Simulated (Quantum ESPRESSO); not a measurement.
# GaN (Fm-3m) in Quantum ESPRESSO: a series of runs

The runs below take GaN through Berry-phase polarisation, energy-loss spectrum, with B86bPBE, PBE.

All numbers are computed with Quantum ESPRESSO 7.5; they aren't measurements. Logs are shortened: lines on timing, memory, paths and dates and some standing lists are left out, and cuts for length are marked.

## 1. The crystal as given

Symmetry: Fm-3m, No. 225, cubic system. Conventional cell: a = 4.270 Å, b = 4.270 Å, c = 4.270 Å, α = 90.00°, β = 90.00°, γ = 90.00°. Around Ga (site symmetry m-3m) lie 6 N at 2.14 Å. N (site symmetry m-3m) has 6 Ga at 2.14 Å as nearest neighbours.

Measurements of this composition are mostly on another form, of space group No. 186.

## 2. Berry-phase polarisation, B86bPBE (atoms moved at random, drawn with an rms of 0.15 Å)

Input file pw.in:

```
&CONTROL
  calculation = 'scf'
  prefix = 'pwscf'
  outdir = './tmp'
  pseudo_dir = './pseudo'
  tprnfor = .true.
  tstress = .true.
  disk_io = 'low'
/
&SYSTEM
  ibrav = 0
  celldm(1) = 8
  nat = 2
  ntyp = 2
  ecutwfc = 70
  ecutrho = 560
  nbnd = 15
  input_dft = 'b86bpbe'
  occupations = 'smearing'
  smearing = 'fd'
  degauss = 0.00367493
/
&ELECTRONS
  conv_thr = 4d-10
  electron_maxstep = 120
  mixing_beta = 0.5
/
ATOMIC_SPECIES
Ga    69.7230 Ga.pbe-dn-kjpaw_psl.1.0.0.UPF
N     14.0070 N.pbe-n-radius_5.UPF
CELL_PARAMETERS alat
  0.0000000000000   0.5043761702144   0.5043761702144
  0.5043761702144   0.0000000000000   0.5043761702144
  0.5043761702144   0.5043761702144   0.0000000000000
ATOMIC_POSITIONS crystal
Ga    -0.0316240000    0.0015270000   -0.0211920000
N      0.5012880000    0.5254480000    0.5128900000
K_POINTS automatic
8 8 8 0 0 0
```

Input file scf2.in:

```
&CONTROL
  calculation = 'scf'
  prefix = 'pwscf'
  outdir = './tmp'
  pseudo_dir = './pseudo'
  tprnfor = .true.
  tstress = .true.
  disk_io = 'low'
/
&SYSTEM
  ibrav = 0
  celldm(1) = 8
  nat = 2
  ntyp = 2
  ecutwfc = 70
  ecutrho = 560
  nbnd = 15
  input_dft = 'b86bpbe'
  occupations = 'fixed'
/
&ELECTRONS
  conv_thr = 1d-11
  electron_maxstep = 120
  mixing_beta = 0.5
  startingpot = 'file'
  startingwfc = 'file'
/
ATOMIC_SPECIES
Ga    69.7230 Ga.pbe-dn-kjpaw_psl.1.0.0.UPF
N     14.0070 N.pbe-n-radius_5.UPF
CELL_PARAMETERS alat
  0.0000000000000   0.5043761702144   0.5043761702144
  0.5043761702144   0.0000000000000   0.5043761702144
  0.5043761702144   0.5043761702144   0.0000000000000
ATOMIC_POSITIONS crystal
Ga    -0.0316240000    0.0015270000   -0.0211920000
N      0.5012880000    0.5254480000    0.5128900000
K_POINTS automatic
8 8 8 0 0 0
```

Input file berry1.in:

```
&CONTROL
  calculation = 'nscf'
  prefix = 'pwscf'
  outdir = './tmp'
  pseudo_dir = './pseudo'
  disk_io = 'low'
  lberry = .true.
  gdir = 1
  nppstr = 16
/
&SYSTEM
  ibrav = 0
  celldm(1) = 8
  nat = 2
  ntyp = 2
  ecutwfc = 70
  ecutrho = 560
  input_dft = 'b86bpbe'
  occupations = 'fixed'
  nosym = .true.
/
&ELECTRONS
  conv_thr = 1d-09
  electron_maxstep = 120
  mixing_beta = 0.5
  diago_david_ndim = 4
  startingwfc = 'random'
/
ATOMIC_SPECIES
Ga    69.7230 Ga.pbe-dn-kjpaw_psl.1.0.0.UPF
N     14.0070 N.pbe-n-radius_5.UPF
CELL_PARAMETERS alat
  0.0000000000000   0.5043761702144   0.5043761702144
  0.5043761702144   0.0000000000000   0.5043761702144
  0.5043761702144   0.5043761702144   0.0000000000000
ATOMIC_POSITIONS crystal
Ga    -0.0316240000    0.0015270000   -0.0211920000
N      0.5012880000    0.5254480000    0.5128900000
K_POINTS automatic
16 8 8 0 0 0
```

Input file berry2.in:

```
&CONTROL
  calculation = 'nscf'
  prefix = 'pwscf'
  outdir = './tmp'
  pseudo_dir = './pseudo'
  disk_io = 'low'
  lberry = .true.
  gdir = 2
  nppstr = 16
/
&SYSTEM
  ibrav = 0
  celldm(1) = 8
  nat = 2
  ntyp = 2
  ecutwfc = 70
  ecutrho = 560
  input_dft = 'b86bpbe'
  occupations = 'fixed'
  nosym = .true.
/
&ELECTRONS
  conv_thr = 1d-09
  electron_maxstep = 120
  mixing_beta = 0.5
  diago_david_ndim = 4
  startingwfc = 'random'
/
ATOMIC_SPECIES
Ga    69.7230 Ga.pbe-dn-kjpaw_psl.1.0.0.UPF
N     14.0070 N.pbe-n-radius_5.UPF
CELL_PARAMETERS alat
  0.0000000000000   0.5043761702144   0.5043761702144
  0.5043761702144   0.0000000000000   0.5043761702144
  0.5043761702144   0.5043761702144   0.0000000000000
ATOMIC_POSITIONS crystal
Ga    -0.0316240000    0.0015270000   -0.0211920000
N      0.5012880000    0.5254480000    0.5128900000
K_POINTS automatic
8 16 8 0 0 0
```

Input file berry3.in:

```
&CONTROL
  calculation = 'nscf'
  prefix = 'pwscf'
  outdir = './tmp'
  pseudo_dir = './pseudo'
  disk_io = 'low'
  lberry = .true.
  gdir = 3
  nppstr = 16
/
&SYSTEM
  ibrav = 0
  celldm(1) = 8
  nat = 2
  ntyp = 2
  ecutwfc = 70
  ecutrho = 560
  input_dft = 'b86bpbe'
  occupations = 'fixed'
  nosym = .true.
/
&ELECTRONS
  conv_thr = 1d-09
  electron_maxstep = 120
  mixing_beta = 0.5
  diago_david_ndim = 4
  startingwfc = 'random'
/
ATOMIC_SPECIES
Ga    69.7230 Ga.pbe-dn-kjpaw_psl.1.0.0.UPF
N     14.0070 N.pbe-n-radius_5.UPF
CELL_PARAMETERS alat
  0.0000000000000   0.5043761702144   0.5043761702144
  0.5043761702144   0.0000000000000   0.5043761702144
  0.5043761702144   0.5043761702144   0.0000000000000
ATOMIC_POSITIONS crystal
Ga    -0.0316240000    0.0015270000   -0.0211920000
N      0.5012880000    0.5254480000    0.5128900000
K_POINTS automatic
8 8 16 0 0 0
```

Potentials or basis: SSSP 1.3 efficiency PBE.

Launch:

```console
OMP_NUM_THREADS=1 pw.x -in pw.in > pw.out
OMP_NUM_THREADS=1 pw.x -in scf2.in > scf2.out
OMP_NUM_THREADS=1 pw.x -in berry1.in > berry1.out
OMP_NUM_THREADS=1 pw.x -in berry2.in > berry2.out
OMP_NUM_THREADS=1 pw.x -in berry3.in > berry3.out
```

pw.out:

```text
This program is part of the open-source Quantum ESPRESSO suite
     for quantum simulation of materials; please cite
         "P. Giannozzi et al., J. Phys.:Condens. Matter 21 395502 (2009);
         "P. Giannozzi et al., J. Phys.:Condens. Matter 29 465901 (2017);
         "P. Giannozzi et al., J. Chem. Phys. 152 154105 (2020);
     in publications or presentations arising from this work. More details at

     file Ga.pbe-dn-kjpaw_psl.1.0.0.UPF: wavefunction(s)  4S renormalized

     IMPORTANT: XC functional enforced from input :
     Exchange-correlation= B86BPBE
                           (   1   4  22   4   0   0   0)
     Any further DFT definition will be discarded
     Please, verify this is what you really want

     G-vector sticks info
     --------------------
     sticks:   dense  smooth     PW     G-vecs:    dense   smooth      PW
     Sum        1261     637    199                29603    10417    1837

     Using Slab Decomposition

     bravais-lattice index     =            0
     lattice parameter (alat)  =       8.0000  a.u.
     unit-cell volume          =     131.3904 (a.u.)^3
     number of atoms/cell      =            2
     number of atomic types    =            2
     number of electrons       =        18.00
     number of Kohn-Sham states=           15
     kinetic-energy cutoff     =      70.0000  Ry
     charge density cutoff     =     560.0000  Ry
     scf convergence threshold =      4.0E-10
     mixing beta               =       0.5000
     number of iterations used =            8  plain     mixing
     Exchange-correlation= B86BPBE
                           (   1   4  22   4   0   0   0)

     celldm(1)=   8.000000  celldm(2)=   0.000000  celldm(3)=   0.000000
     celldm(4)=   0.000000  celldm(5)=   0.000000  celldm(6)=   0.000000

     crystal axes: (cart. coord. in units of alat)
               a(1) = (   0.000000   0.504376   0.504376 )
               a(2) = (   0.504376   0.000000   0.504376 )
               a(3) = (   0.504376   0.504376   0.000000 )

     reciprocal axes: (cart. coord. in units 2 pi/alat)
               b(1) = ( -0.991324  0.991324  0.991324 )
               b(2) = (  0.991324 -0.991324  0.991324 )
               b(3) = (  0.991324  0.991324 -0.991324 )

     PseudoPot. # 1 for Ga read from file:
     Ga.pbe-dn-kjpaw_psl.1.0.0.UPF
     Pseudo is Projector augmented-wave + core cor, Zval = 13.0
     Generated using "atomic" code by A. Dal Corso  v.5.1
     Shape of augmentation charge: PSQ
     Using radial grid of 1205 points,  6 beta functions with:
                l(1) =   0
                l(2) =   0
                l(3) =   1
                l(4) =   1
                l(5) =   2
                l(6) =   2
     Q(r) pseudized with 0 coefficients

     PseudoPot. # 2 for N  read from file:
     N.pbe-n-radius_5.UPF
     Pseudo is Ultrasoft + core correction, Zval =  5.0
     Generated using "atomic" code by A. Dal Corso  v.5.1
     Using radial grid of 1085 points,  4 beta functions with:
                l(1) =   0
                l(2) =   0
                l(3) =   1
                l(4) =   1
     Q(r) pseudized with 0 coefficients

     atomic species   valence    mass     pseudopotential
     Ga               13.00    69.72300     Ga( 1.00)
     N                 5.00    14.00700     N ( 1.00)

     No symmetry found

   Cartesian axes

     site n.     atom                  positions (alat units)
         1        Ga     tau(   1) = (  -0.0099186  -0.0266391  -0.0151802  )
         2        N      tau(   2) = (   0.5237129   0.5115272   0.5178612  )

     number of k points=   260  Fermi-Dirac smearing, width (Ry)=  0.0037

     Number of k-points >= 100: set verbosity='high' to print them.

     Dense  grid:    29603 G-vectors     FFT dimensions: (  45,  45,  45)

     Smooth grid:    10417 G-vectors     FFT dimensions: (  32,  32,  32)

     Initial potential from superposition of free atoms

     starting charge      17.9970, renormalised to      18.0000
     Starting wfcs are   13 randomized atomic wfcs +    2 random wfcs

     Self-consistent Calculation

     iteration #  1     ecut=    70.00 Ry     beta= 0.50
     Davidson diagonalization with overlap
     ethr =  1.00E-02,  avg # of iterations =  7.8

     total energy              =    -298.61068886 Ry
     estimated scf accuracy    <       0.52836753 Ry

     iteration #  2     ecut=    70.00 Ry     beta= 0.50
     Davidson diagonalization with overlap
     ethr =  2.94E-03,  avg # of iterations =  3.8

     total energy              =    -298.81123413 Ry
     estimated scf accuracy    <       0.12123406 Ry

     iteration #  3     ecut=    70.00 Ry     beta= 0.50
     Davidson diagonalization with overlap
     ethr =  6.74E-04,  avg # of iterations =  5.9

     total energy              =    -298.87190443 Ry
     estimated scf accuracy    <       0.02513825 Ry

     iteration #  4     ecut=    70.00 Ry     beta= 0.50
     Davidson diagonalization with overlap
     ethr =  1.40E-04,  avg # of iterations =  4.4

     total energy              =    -298.87483471 Ry
     estimated scf accuracy    <       0.04409417 Ry

     iteration #  5     ecut=    70.00 Ry     beta= 0.50
     Davidson diagonalization with overlap
     ethr =  1.40E-04,  avg # of iterations =  1.3

     total energy              =    -298.87604054 Ry
     estimated scf accuracy    <       0.00052240 Ry

     iteration #  6     ecut=    70.00 Ry     beta= 0.50
     Davidson diagonalization with overlap
     c_bands:  1 eigenvalues not converged
     c_bands:  1 eigenvalues not converged
     c_bands:  1 eigenvalues not converged
     c_bands:  1 eigenvalues not converged
     c_bands:  1 eigenvalues not converged
     c_bands:  1 eigenvalues not converged
[... 43 lines left out ...]
     c_bands:  1 eigenvalues not converged
     c_bands:  1 eigenvalues not converged
     ethr =  2.90E-06,  avg # of iterations = 13.7

     total energy              =    -298.87707117 Ry
     estimated scf accuracy    <       0.00053466 Ry

     iteration #  7     ecut=    70.00 Ry     beta= 0.50
     Davidson diagonalization with overlap
     c_bands:  1 eigenvalues not converged
     c_bands:  1 eigenvalues not converged
     c_bands:  1 eigenvalues not converged
     ethr =  2.90E-06,  avg # of iterations =  2.1

     total energy              =    -298.87707900 Ry
     estimated scf accuracy    <       0.00024299 Ry

     iteration #  8     ecut=    70.00 Ry     beta= 0.50
     Davidson diagonalization with overlap
     ethr =  1.35E-06,  avg # of iterations =  1.4

     total energy              =    -298.87708717 Ry
     estimated scf accuracy    <       0.00000936 Ry

     iteration #  9     ecut=    70.00 Ry     beta= 0.50
     Davidson diagonalization with overlap
     c_bands:  1 eigenvalues not converged
     c_bands:  1 eigenvalues not converged
     c_bands:  1 eigenvalues not converged
     ethr =  5.20E-08,  avg # of iterations =  6.4

     total energy              =    -298.87709743 Ry
     estimated scf accuracy    <       0.00000011 Ry

     iteration # 10     ecut=    70.00 Ry     beta= 0.50
     Davidson diagonalization with overlap
     c_bands:  1 eigenvalues not converged
     c_bands:  1 eigenvalues not converged
     c_bands:  1 eigenvalues not converged
     ethr =  6.05E-10,  avg # of iterations =  9.3

     total energy              =    -298.87709789 Ry
     estimated scf accuracy    <       0.00000019 Ry

     iteration # 11     ecut=    70.00 Ry     beta= 0.50
     Davidson diagonalization with overlap
     c_bands:  1 eigenvalues not converged
     c_bands:  1 eigenvalues not converged
     ethr =  6.05E-10,  avg # of iterations =  2.4

     total energy              =    -298.87709791 Ry
     estimated scf accuracy    <       0.00000002 Ry

     iteration # 12     ecut=    70.00 Ry     beta= 0.50
     Davidson diagonalization with overlap
     c_bands:  1 eigenvalues not converged
     c_bands:  1 eigenvalues not converged
     ethr =  8.92E-11,  avg # of iterations =  6.9

     total energy              =    -298.87709793 Ry
     estimated scf accuracy    <       0.00000002 Ry

     iteration # 13     ecut=    70.00 Ry     beta= 0.50
     Davidson diagonalization with overlap
     ethr =  8.92E-11,  avg # of iterations =  1.1

     total energy              =    -298.87709793 Ry
     estimated scf accuracy    <          3.9E-09 Ry

     iteration # 14     ecut=    70.00 Ry     beta= 0.50
     Davidson diagonalization with overlap
     ethr =  2.14E-11,  avg # of iterations =  2.0

     total energy              =    -298.87709793 Ry
     estimated scf accuracy    <          4.3E-10 Ry

     iteration # 15     ecut=    70.00 Ry     beta= 0.50
     Davidson diagonalization with overlap
     ethr =  2.37E-12,  avg # of iterations =  6.1

     End of self-consistent calculation

     Number of k-points >= 100: set verbosity='high' to print the bands.

     the Fermi energy is    12.8935 ev

!    total energy              =    -298.87709793 Ry
     estimated scf accuracy    <          3.1E-10 Ry
     smearing contrib. (-TS)   =      -0.00000797 Ry
     internal energy E=F+TS    =    -298.87708996 Ry

     The total energy is F=E-TS. E is the sum of the following terms:
     one-electron contribution =     -72.23044658 Ry
     hartree contribution      =      57.49768894 Ry
     xc contribution           =     -44.12342254 Ry
     ewald contribution        =    -127.40734963 Ry
     one-center paw contrib.   =    -112.61356015 Ry

     convergence has been achieved in  15 iterations

     Forces acting on atoms (cartesian axes, Ry/au):

     atom    1 type  1   force =     0.00880305    0.01224395    0.00841750
     atom    2 type  2   force =    -0.00880305   -0.01224395   -0.00841750

     Total force =     0.024424     Total SCF correction =     0.000004

     Computing stress (Cartesian axis) and pressure

          total   stress  (Ry/bohr**3)                   (kbar)     P=       58.33
   0.00035278   0.00000718   0.00000885           51.90        1.06        1.30
   0.00000718   0.00050162   0.00000736            1.06       73.79        1.08
   0.00000885   0.00000736   0.00033521            1.30        1.08       49.31

=------------------------------------------------------------------------------=
   JOB DONE.
=------------------------------------------------------------------------------=
```

Run time: 7.4 min. Hardware: 1 thread of Arm Neoverse V1, shared host; peak memory 0.22 GiB.

Results:

```yaml
Free_energy: -4066.4301 eV
Pressure: 5.8 GPa
Largest_force: 0.444 eV/Å
Band_gap_on_the_k_mesh: 0.52 eV, indirect (least direct gap 2.17 eV)
```

Forces on the atoms (eV/Å):
```
Ga   0.226  0.315  0.216
N   -0.226 -0.315 -0.216
```

Stress tensor (GPa, compression positive):
```
5.18 0.11 0.13
0.11 7.37 0.11
0.13 0.11 4.92
```

Berry-phase polarisation along the lattice vectors (C/m²): 0.947, -1.458, 0.937; quanta: 2.485, 2.485, 2.485

Berry phases in units of 2π:
```tsv
direction	ionic	electronic	their sum is defined modulo
a1	0.095	0.286	1
a2	-0.353	-0.234	1
a3	0.289	0.088	1
```

Caveat: the potentials were made for another functional, which shifts forces and pressure.

(Part 1 of 2 ends here.)
